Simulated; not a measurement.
Runs of the program on YC2. The structure is tetragonal, space group I4/mmm (No. 139). Conventional cell: a = 3.677 Å, b = 3.677 Å, c = 6.188 Å, α = 90.00°, β = 90.00°, γ = 90.00°. Around Y (site symmetry 4/mmm) lie 10 C at 2.44 to 2.68 Å. Around C (site symmetry 4mm) lie 1 C at 1.30 Å.

```tsv
level	gap on the mesh (eV)	pressure (GPa)	relaxed volume (Å³/atom)
r2SCAN+D3(BJ)	none	0.0	13.76
r2SCAN	none	0.0	13.93
r2SCAN+rVV10	none	0.0	13.80
r2SCAN+D3(BJ)-ATM	none	0.0	13.80
r2SCAN+D4	none	0.0	(a)
```

Alike in all rows: task relaxation of cell and atoms; potentials or basis built-in PAW; no spin polarisation; cell relaxed; k mesh 10 × 10 × 10; cutoff (eV) 500; smearing fermi-dirac 0.05 eV.

Task: Fill in the values left out.

Result: (a) 13.81.

Caveats: the plane-wave basis is chosen anew once the cell has moved, so the energies of steps on either side of that aren't comparable; the PAW data sets come from PBE, with cores solved anew for the run's functional, which leaves a small shift of forces and pressure; pairwise dispersion overbinds metals, which lowers pressure and volume (some runs); the dispersion damping was fitted for another functional or another form of the correction (some runs).

A k mesh can miss the band edges, and the runs leave out spin-orbit coupling on Y.

A gap of «none» marks a metal or a gap under the smearing width.

Run times: 5 timed runs behind this (inputs of 3 atoms) needed 19 to 30 s of wall time each (median 20 s), on 2 threads of Intel Xeon Platinum 8259CL (Skylake/Cascade Lake). For example: r2SCAN cell relaxation, 19 s; r2SCAN+D3(BJ) cell relaxation, 20 s; r2SCAN+D4 cell relaxation, 23 s. This isn't a like-for-like benchmark. The hosts were shared, and the program was a development build.
